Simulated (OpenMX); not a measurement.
SiO2:

```xyz
12
Lattice="8.2771 0.0000 0.0000 0.0000 4.4043 2.4810 0.0000 -4.4043 2.4810" Properties=species:S:1:pos:R:3 pbc="T T T"
Si    0.5187    1.4465    2.4589
Si    4.6573   -1.4465    2.4589
Si    3.6198    1.4465    2.4589
Si    7.7583   -1.4465    2.4589
O     7.9185    1.9088    3.7283
O     4.1385    0.0000    1.9679
O     0.3586   -1.9088    3.7283
O     6.2078   -1.3758    2.8908
O     3.7800   -1.9088    3.7283
O     2.0693    1.3758    2.8908
O     4.4971    1.9088    3.7283
O     0.0000    0.0000    1.9679
```

The cell comes from a database or a generator and needn't be the stable form of this composition.

| Item | Value |
| --- | --- |
| Program | OpenMX 3.8.5 |
| Task | single point |
| Functional | PBE |
| Potentials or basis | OpenMX 2013 PBE set, Si7.0-s2p2d1, O6.0-s2p2d1, grid cutoff 400 Ry |
| k mesh | 5 × 7 × 7 |
| Occupations | fermi-dirac, width 0.05 eV |
| Spin | no spin polarisation |

On this cell: pressure 8.2 GPa; largest force 0.754 eV/Å; band gap on the k mesh 6.34 eV, direct.

The same run follows on a disturbed copy (atoms moved at random, drawn with an rms of 0.05 Å):

```xyz
12
Lattice="8.2771 0.0000 0.0000 0.0000 4.4043 2.4810 0.0000 -4.4043 2.4810" Properties=species:S:1:pos:R:3 pbc="T T T"
Si    0.5373    1.3954    2.4831
Si    4.6703   -1.4211    2.4898
Si    3.6711    1.4572    2.5005
Si    7.7340   -1.4774    2.4418
O     7.9509    1.9106    3.7293
O     4.1732    0.0188    1.9593
O     0.3316   -1.9248    3.7510
O     6.2071   -1.4083    2.8870
O     3.7924   -1.8822    3.7704
O     2.0622    1.3753    2.9348
O     4.4725    1.8879    3.7393
O     0.0420    0.0104    1.9770
```

Problem. What does the disturbed cell give?

Solution. The energy moves by +32.5 meV/atom; pressure 9.1 GPa; largest force 4.210 eV/Å; band gap on the k mesh 6.16 eV, direct.

Forces on the atoms (eV/Å):
```
Si   0.375  2.453 -0.809
Si  -1.299 -0.939 -0.694
Si  -3.317 -0.621 -1.875
Si   2.251  1.072  1.079
O   -1.129 -0.762  0.072
O    0.101 -0.232 -0.731
O    0.190  0.377 -0.251
O   -0.004  0.211  0.876
O   -0.295  0.586 -0.364
O    2.236 -0.049  0.361
O    2.329  1.172  3.305
O   -1.431 -3.286 -0.964
```

Caveats: an odd mesh through Γ misses points on the zone boundary, where band edges often lie; the basis of atomic orbitals isn't converged, which shifts pressures, moduli and gaps.

Cost: two timed runs behind this (PBE single point; inputs of 12 atoms) needed 4 min of wall time each, on one thread of AMD EPYC 9R45 (Zen 5). Launch command: `openmx SiO2.dat -nt 1 > SiO2.std`. The hosts were shared with other jobs, which can slow a run.
